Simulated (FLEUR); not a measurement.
# AlP (F-43m) in FLEUR: further runs

Aim: see how the results for AlP move with the level of theory and the settings. Levels: SCAN, PBE. Tasks: band structure, equation of state.

Everything below comes from runs of FLEUR MaX-R8.1 (later development tree). Logs are shortened: lines on timing, memory, paths and dates and some standing lists are left out, and cuts for length are marked.

**Experimental background.**

A printed reference work, data compilation reports, for a bulk crystal of AlP at 4.2 K: band gap 2.505 eV (indirect).

How close the calculation comes is told below.

### 1 Starting point

Symmetry: F-43m, No. 216, cubic system. The conventional cell has a = 5.451 Å, b = 5.451 Å, c = 5.451 Å, α = 90.00°, β = 90.00°, γ = 90.00°. Around P (site symmetry -43m) lie 4 Al at 2.36 Å. Al (site symmetry -43m) has 4 P at 2.36 Å as nearest neighbours.

### 2 Band structure, SCAN

inp.xml reads:

```xml
<?xml version="1.0" encoding="UTF-8" standalone="no"?>
<fleurInput fleurInputVersion="0.39">
   <comment>
      AlP                                                                                                 
   </comment>
   <calculationSetup>
      <cutoffs Kmax="4.73" Gmax="14.7" GmaxXC="14.7" numbands="0"/>
      <scfLoop itmax="60" minDistance="0.00001" maxIterBroyd="15" imix="Anderson" alpha="0.05" precondParam="0.0" spinf="2.0" sdNocoIR="T"/>
      <coreElectrons ctail="F" frcor="F" kcrel="0" coretail_lmax="0"/>
      <xcFunctional name="LibXC" relativisticCorrections="F">
         <LibXCName exchange="mgga_x_scan" correlation="mgga_c_scan"/>
         <AuxGGA exchange="117" correlation="130"/>
      </xcFunctional>
      <magnetism jspins="1"/>
      <soc l_soc="F" theta="0.0" phi="0.0" spav="F"/>
      <expertModes spex="0" secvar="F"/>
      <geometryOptimization l_f="F" forcealpha="1.0" forcemix="BFGS" epsdisp="0.00001" epsforce="0.00001"/>
      <ldaU l_linMix="F" mixParam="0.05" spinf="1.0"/>
   </calculationSetup>
   <cell>
      <bzIntegration valenceElectrons="22.0" mode="hist" fermiSmearingEnergy="0.00183747">
         <kPointListSelection listName="default-1"/>
         <!-- k-points included here -->
[... 34 lines left out ...]
            <stateOccupation state="(3p1/2)" spinUp="0.166667" spinDown="0.166667"/>
            <stateOccupation state="(3p3/2)" spinUp="0.333333" spinDown="0.333333"/>
         </electronConfig>
         <energyParameters s="3" p="3" d="3" f="4"/>
         <lo type="SCLO" l="0" n="2" eDeriv="0"/>
         <lo type="SCLO" l="1" n="2" eDeriv="0"/>
         <lo type="SCLO" l="2" n="3" eDeriv="2"/>
         <lo type="SCLO" l="3" n="4" eDeriv="2"/>
      </species>
   </atomSpecies>
   <atomGroups>
      <atomGroup species="Phosphorous (P)">
         <relPos label="                   1">-1.000/4.000 -1.000/4.000 -1.000/4.000</relPos>
         <force calculate="T" relaxXYZ="TTT"/>
      </atomGroup>
      <atomGroup species="Aluminum (Al)">
         <relPos label="                   2">.0000000000 .0000000000 .0000000000</relPos>
         <force calculate="T" relaxXYZ="TTT"/>
      </atomGroup>
   </atomGroups>
   <output dos="F" band="F" slice="F">
      <checks vchk="F" cdinf="F"/>
      <bandDOS minEnergy="-.5*Htr" maxEnergy="0.5*Htr" sigma="0.015" storeEVData="T"/>
      <vacuumDOS vacdos="F" integ="F" star="F" nstars="0" locx1="0.0" locy1="0.0" locx2="0.0" locy2="0.0" nstm="0" tworkf="0.0"/>
      <unfoldingBand unfoldBand="F" supercellX="1" supercellY="1" supercellZ="1"/>
      <plotting iplot="0" polar="F">
         <plot TwoD="T" vec1="  1.0  0.0  0.0" vec2="  0.0  1.0  0.0" vec3="  0.0  0.0  1.0" zero="  0.0  0.0  0.0" file="plot"/>
      </plotting>
      <chargeDensitySlicing numkpt="0" minEigenval="0.0" maxEigenval="0.0" nnne="0" pallst="F"/>
      <specialOutput eonly="F"/>
      <moessbauerParams electricFieldGradient="T" isomerShift="T" coreHyperfine="T" valenceHyperfine="T"/>
      <magneticCircularDichroism mcd="F" energyLo="-10.0" energyUp="0.0"/>
   </output>
  <!-- We include the file relax.xml here to enable relaxations (see documentation) -->
  <xi:include xmlns:xi="http://www.w3.org/2001/XInclude" href="relax.xml"> <xi:fallback/> </xi:include>
</fleurInput>
```

crystal.txt reads:

```
AlP
&input cartesian=F /
0.0000000000  2.7255000000  2.7255000000
2.7255000000  0.0000000000  2.7255000000
2.7255000000  2.7255000000  0.0000000000
1.8897261246
1.0 1.0 1.0

2
15 0.7500000000  0.7500000000  0.7500000000
13 0.0000000000  0.0000000000  0.0000000000

&kpt div1=8 div2=8 div3=8 gamma=T /
```

inp.xml (bands) reads:

```
<?xml version="1.0" encoding="UTF-8" standalone="no"?>
<fleurInput fleurInputVersion="0.39">
   <comment>
      AlP                                                                                                 
   </comment>
   <calculationSetup>
      <cutoffs Kmax="4.73" Gmax="14.7" GmaxXC="14.7" numbands="0"/>
      <scfLoop itmax="60" minDistance="0.00001" maxIterBroyd="15" imix="Anderson" alpha="0.05" precondParam="0.0" spinf="2.0" sdNocoIR="T"/>
      <coreElectrons ctail="F" frcor="F" kcrel="0" coretail_lmax="0"/>
      <xcFunctional name="LibXC" relativisticCorrections="F">
         <LibXCName exchange="mgga_x_scan" correlation="mgga_c_scan"/>
         <AuxGGA exchange="117" correlation="130"/>
      </xcFunctional>
      <magnetism jspins="1"/>
      <soc l_soc="F" theta="0.0" phi="0.0" spav="F"/>
      <expertModes spex="0" secvar="F"/>
      <geometryOptimization l_f="F" forcealpha="1.0" forcemix="BFGS" epsdisp="0.00001" epsforce="0.00001"/>
      <ldaU l_linMix="F" mixParam="0.05" spinf="1.0"/>
   </calculationSetup>
   <cell>
      <bzIntegration valenceElectrons="22.0" mode="hist" fermiSmearingEnergy="0.00183747">
         <kPointListSelection listName="path-1"/>
         <!-- k-points included here -->
         <xi:include xmlns:xi="http://www.w3.org/2001/XInclude" href="kpts.xml"> </xi:include>
[... 34 lines left out ...]
            <stateOccupation state="(3p3/2)" spinUp="0.333333" spinDown="0.333333"/>
         </electronConfig>
         <energyParameters s="3" p="3" d="3" f="4"/>
         <lo type="SCLO" l="0" n="2" eDeriv="0"/>
         <lo type="SCLO" l="1" n="2" eDeriv="0"/>
         <lo type="SCLO" l="2" n="3" eDeriv="2"/>
         <lo type="SCLO" l="3" n="4" eDeriv="2"/>
      </species>
   </atomSpecies>
   <atomGroups>
      <atomGroup species="Phosphorous (P)">
         <relPos label="                   1">-1.000/4.000 -1.000/4.000 -1.000/4.000</relPos>
         <force calculate="T" relaxXYZ="TTT"/>
      </atomGroup>
      <atomGroup species="Aluminum (Al)">
         <relPos label="                   2">.0000000000 .0000000000 .0000000000</relPos>
         <force calculate="T" relaxXYZ="TTT"/>
      </atomGroup>
   </atomGroups>
   <output dos="F" band="T" slice="F">
      <checks vchk="F" cdinf="F"/>
      <bandDOS minEnergy="-.5*Htr" maxEnergy="0.5*Htr" sigma="0.015" storeEVData="T"/>
      <vacuumDOS vacdos="F" integ="F" star="F" nstars="0" locx1="0.0" locy1="0.0" locx2="0.0" locy2="0.0" nstm="0" tworkf="0.0"/>
      <unfoldingBand unfoldBand="F" supercellX="1" supercellY="1" supercellZ="1"/>
      <plotting iplot="0" polar="F">
         <plot TwoD="T" vec1="  1.0  0.0  0.0" vec2="  0.0  1.0  0.0" vec3="  0.0  0.0  1.0" zero="  0.0  0.0  0.0" file="plot"/>
      </plotting>
      <chargeDensitySlicing numkpt="0" minEigenval="0.0" maxEigenval="0.0" nnne="0" pallst="F"/>
      <specialOutput eonly="F"/>
      <moessbauerParams electricFieldGradient="T" isomerShift="T" coreHyperfine="T" valenceHyperfine="T"/>
      <magneticCircularDichroism mcd="F" energyLo="-10.0" energyUp="0.0"/>
   </output>
  <!-- We include the file relax.xml here to enable relaxations (see documentation) -->
  <xi:include xmlns:xi="http://www.w3.org/2001/XInclude" href="relax.xml"> <xi:fallback/> </xi:include>
</fleurInput>
```

Potentials or basis: all-electron, FLAPW.

Run with:

```bash
$ inpgen -f crystal.txt -profile fastHighL
$ # inp.xml edited to the form shown
$ fleur_MPI
$ fleur_MPI   # second run, on inp.xml (bands)
```

The program printed:

```text
Welcome to FLEUR        (www.flapw.de)
      MaX-Release 8.1          (www.max-centre.eu)
 func_ids         267         263         267         263
 MetaGGA potential functional detected - V_tau will be computed
 Auxiliary Potential for radial basis: exchange=         117  correlation=         130
The functional 'SCAN exchange of Sun, Ruzsinszky, and Perdew' is an exchange functional, it belongs to the 'MGGA' family and is defined in the reference(s):
[1] J. Sun, A. Ruzsinszky, and J. P. Perdew.,  Phys. Rev. Lett. 115, 036402 (2015)
The functional 'SCAN correlation of Sun, Ruzsinszky, and Perdew' is a correlation functional, it belongs to the 'MGGA' family and is defined in the reference(s):
[1] J. Sun, A. Ruzsinszky, and J. P. Perdew.,  Phys. Rev. Lett. 115, 036402 (2015)
 Using same functional for VXC and EXC

 ========== k-point set info ==========
 Selected k-point list: default-1
 k-point list type: mesh
 8 x 8 x 8
 Number of k points: 29

 ------------Calculation Setup---------------------------
 Number of MPI-tasks      :            1
 Number of PE/node        :            1
 Number of OMP-threads    :            1
 Most efficient MPI parallelization for:
           1          29
 Additional eigenvalue parallelization possible
 Number of basis functions:          587
 Approximate size of matrices (H+S) per k-point:         0.010 GB
 --------------------------------------------------------
The functional 'Hammer, Hansen, and Norskov' is an exchange functional, it belongs to the 'GGA' family and is defined in the reference(s):
[1] B. Hammer, L. B. Hansen, and J. K. Nørskov.,  Phys. Rev. B 59, 7413 (1999)
The functional 'Perdew, Burke & Ernzerhof' is a correlation functional, it belongs to the 'GGA' family and is defined in the reference(s):
[1] J. P. Perdew, K. Burke, and M. Ernzerhof.,  Phys. Rev. Lett. 77, 3865 (1996)
[2] J. P. Perdew, K. Burke, and M. Ernzerhof.,  Phys. Rev. Lett. 78, 1396 (1997)
 Using same functional for VXC and EXC
 Using auxiliary GGA potential for the first iteration of MetaGGA calculation.
 Reset of history
 Reset of history
 Iteration:     1   Distance:      13.24998715 me/bohr^3
The functional 'Hammer, Hansen, and Norskov' is an exchange functional, it belongs to the 'GGA' family and is defined in the reference(s):
[1] B. Hammer, L. B. Hansen, and J. K. Nørskov.,  Phys. Rev. B 59, 7413 (1999)
The functional 'Perdew, Burke & Ernzerhof' is a correlation functional, it belongs to the 'GGA' family and is defined in the reference(s):
[1] J. P. Perdew, K. Burke, and M. Ernzerhof.,  Phys. Rev. Lett. 77, 3865 (1996)
[2] J. P. Perdew, K. Burke, and M. Ernzerhof.,  Phys. Rev. Lett. 78, 1396 (1997)
 Using same functional for VXC and EXC
 Iteration:     2   Distance:      12.68886109 me/bohr^3
The functional 'Hammer, Hansen, and Norskov' is an exchange functional, it belongs to the 'GGA' family and is defined in the reference(s):
[1] B. Hammer, L. B. Hansen, and J. K. Nørskov.,  Phys. Rev. B 59, 7413 (1999)
The functional 'Perdew, Burke & Ernzerhof' is a correlation functional, it belongs to the 'GGA' family and is defined in the reference(s):
[1] J. P. Perdew, K. Burke, and M. Ernzerhof.,  Phys. Rev. Lett. 77, 3865 (1996)
[2] J. P. Perdew, K. Burke, and M. Ernzerhof.,  Phys. Rev. Lett. 78, 1396 (1997)
 Using same functional for VXC and EXC
 Iteration:     3   Distance:      11.93203497 me/bohr^3
The functional 'Hammer, Hansen, and Norskov' is an exchange functional, it belongs to the 'GGA' family and is defined in the reference(s):
[1] B. Hammer, L. B. Hansen, and J. K. Nørskov.,  Phys. Rev. B 59, 7413 (1999)
The functional 'Perdew, Burke & Ernzerhof' is a correlation functional, it belongs to the 'GGA' family and is defined in the reference(s):
[1] J. P. Perdew, K. Burke, and M. Ernzerhof.,  Phys. Rev. Lett. 77, 3865 (1996)
[2] J. P. Perdew, K. Burke, and M. Ernzerhof.,  Phys. Rev. Lett. 78, 1396 (1997)
 Using same functional for VXC and EXC
 Iteration:     4   Distance:       3.61988755 me/bohr^3
The functional 'Hammer, Hansen, and Norskov' is an exchange functional, it belongs to the 'GGA' family and is defined in the reference(s):
[1] B. Hammer, L. B. Hansen, and J. K. Nørskov.,  Phys. Rev. B 59, 7413 (1999)
The functional 'Perdew, Burke & Ernzerhof' is a correlation functional, it belongs to the 'GGA' family and is defined in the reference(s):
[1] J. P. Perdew, K. Burke, and M. Ernzerhof.,  Phys. Rev. Lett. 77, 3865 (1996)
[2] J. P. Perdew, K. Burke, and M. Ernzerhof.,  Phys. Rev. Lett. 78, 1396 (1997)
 Using same functional for VXC and EXC
 Iteration:     5   Distance:       2.38518450 me/bohr^3
The functional 'Hammer, Hansen, and Norskov' is an exchange functional, it belongs to the 'GGA' family and is defined in the reference(s):
[1] B. Hammer, L. B. Hansen, and J. K. Nørskov.,  Phys. Rev. B 59, 7413 (1999)
The functional 'Perdew, Burke & Ernzerhof' is a correlation functional, it belongs to the 'GGA' family and is defined in the reference(s):
[1] J. P. Perdew, K. Burke, and M. Ernzerhof.,  Phys. Rev. Lett. 77, 3865 (1996)
[2] J. P. Perdew, K. Burke, and M. Ernzerhof.,  Phys. Rev. Lett. 78, 1396 (1997)
 Using same functional for VXC and EXC
 Iteration:     6   Distance:       0.53964684 me/bohr^3
The functional 'Hammer, Hansen, and Norskov' is an exchange functional, it belongs to the 'GGA' family and is defined in the reference(s):
[1] B. Hammer, L. B. Hansen, and J. K. Nørskov.,  Phys. Rev. B 59, 7413 (1999)
The functional 'Perdew, Burke & Ernzerhof' is a correlation functional, it belongs to the 'GGA' family and is defined in the reference(s):
[1] J. P. Perdew, K. Burke, and M. Ernzerhof.,  Phys. Rev. Lett. 77, 3865 (1996)
[2] J. P. Perdew, K. Burke, and M. Ernzerhof.,  Phys. Rev. Lett. 78, 1396 (1997)
 Using same functional for VXC and EXC
[... 33 lines left out ...]
[2] J. P. Perdew, K. Burke, and M. Ernzerhof.,  Phys. Rev. Lett. 78, 1396 (1997)
 Using same functional for VXC and EXC
 Iteration:    12   Distance:       0.00212723 me/bohr^3
The functional 'Hammer, Hansen, and Norskov' is an exchange functional, it belongs to the 'GGA' family and is defined in the reference(s):
[1] B. Hammer, L. B. Hansen, and J. K. Nørskov.,  Phys. Rev. B 59, 7413 (1999)
The functional 'Perdew, Burke & Ernzerhof' is a correlation functional, it belongs to the 'GGA' family and is defined in the reference(s):
[1] J. P. Perdew, K. Burke, and M. Ernzerhof.,  Phys. Rev. Lett. 77, 3865 (1996)
[2] J. P. Perdew, K. Burke, and M. Ernzerhof.,  Phys. Rev. Lett. 78, 1396 (1997)
 Using same functional for VXC and EXC
 Iteration:    13   Distance:       0.00035144 me/bohr^3
The functional 'Hammer, Hansen, and Norskov' is an exchange functional, it belongs to the 'GGA' family and is defined in the reference(s):
[1] B. Hammer, L. B. Hansen, and J. K. Nørskov.,  Phys. Rev. B 59, 7413 (1999)
The functional 'Perdew, Burke & Ernzerhof' is a correlation functional, it belongs to the 'GGA' family and is defined in the reference(s):
[1] J. P. Perdew, K. Burke, and M. Ernzerhof.,  Phys. Rev. Lett. 77, 3865 (1996)
[2] J. P. Perdew, K. Burke, and M. Ernzerhof.,  Phys. Rev. Lett. 78, 1396 (1997)
 Using same functional for VXC and EXC
 Iteration:    14   Distance:       0.00033125 me/bohr^3
The functional 'Hammer, Hansen, and Norskov' is an exchange functional, it belongs to the 'GGA' family and is defined in the reference(s):
[1] B. Hammer, L. B. Hansen, and J. K. Nørskov.,  Phys. Rev. B 59, 7413 (1999)
The functional 'Perdew, Burke & Ernzerhof' is a correlation functional, it belongs to the 'GGA' family and is defined in the reference(s):
[1] J. P. Perdew, K. Burke, and M. Ernzerhof.,  Phys. Rev. Lett. 77, 3865 (1996)
[2] J. P. Perdew, K. Burke, and M. Ernzerhof.,  Phys. Rev. Lett. 78, 1396 (1997)
 Using same functional for VXC and EXC
 Iteration:    15   Distance:       0.00005614 me/bohr^3
The functional 'Hammer, Hansen, and Norskov' is an exchange functional, it belongs to the 'GGA' family and is defined in the reference(s):
[1] B. Hammer, L. B. Hansen, and J. K. Nørskov.,  Phys. Rev. B 59, 7413 (1999)
The functional 'Perdew, Burke & Ernzerhof' is a correlation functional, it belongs to the 'GGA' family and is defined in the reference(s):
[1] J. P. Perdew, K. Burke, and M. Ernzerhof.,  Phys. Rev. Lett. 77, 3865 (1996)
[2] J. P. Perdew, K. Burke, and M. Ernzerhof.,  Phys. Rev. Lett. 78, 1396 (1997)
 Using same functional for VXC and EXC
 Iteration:    16   Distance:       0.00000818 me/bohr^3

 ********************************************************************
 Run finished successfully
 Stop message:
   all done
 ********************************************************************
```

Wall time 1.7 min (1 thread of Arm Neoverse V1, shared host); peak memory 0.08 GiB.

What came out:

```yaml
Free_energy: -15926.4920 eV
Band_gap_on_the_k_mesh: 1.91 eV, indirect (least direct gap 4.03 eV)
Band_gap_along_the_path: 1.91 eV, indirect (least direct gap 4.03 eV)
Valence_electrons_inside_the_program's_atomic_spheres: P 9.09; Al 9.01 (radii P 2.07, Al 2.07 bohr)
```

Levels at the corners of the path, in eV from the valence-band top:
```csv
point,band 9,band 10,band 11,band 12,band 13,band 14
Γ,0.00,0.00,0.00,4.03,4.97,4.97
X,-5.47,-2.20,-2.20,1.91,2.84,12.02
W,-5.05,-3.29,-2.90,4.72,6.53,6.60
K,-5.16,-3.54,-1.81,2.80,5.58,9.10
Γ,0.00,0.00,0.00,4.03,4.97,4.97
L,-5.70,-0.80,-0.80,3.34,5.22,5.22
U,-5.16,-3.54,-1.81,2.80,5.58,9.10
W,-5.05,-3.29,-2.90,4.72,6.53,6.60
L,-5.70,-0.80,-0.80,3.34,5.22,5.22
K,-5.16,-3.54,-1.81,2.80,5.58,9.10
U,-5.16,-3.54,-1.81,2.80,5.58,9.10
X,-5.47,-2.20,-2.20,1.91,2.84,12.02
```

Core levels (eV from the Fermi level):
| atom | levels |
| --- | --- |
| 1 P | 1s1/2 -2076.6, 2s1/2 -166.6 |
| 2 Al | 1s1/2 -1505.1 |

Caveat: the meta-GGA is that of a development version, with a GGA for the radial functions and cores and without core tails.

(Continued in part 2 of 2.)
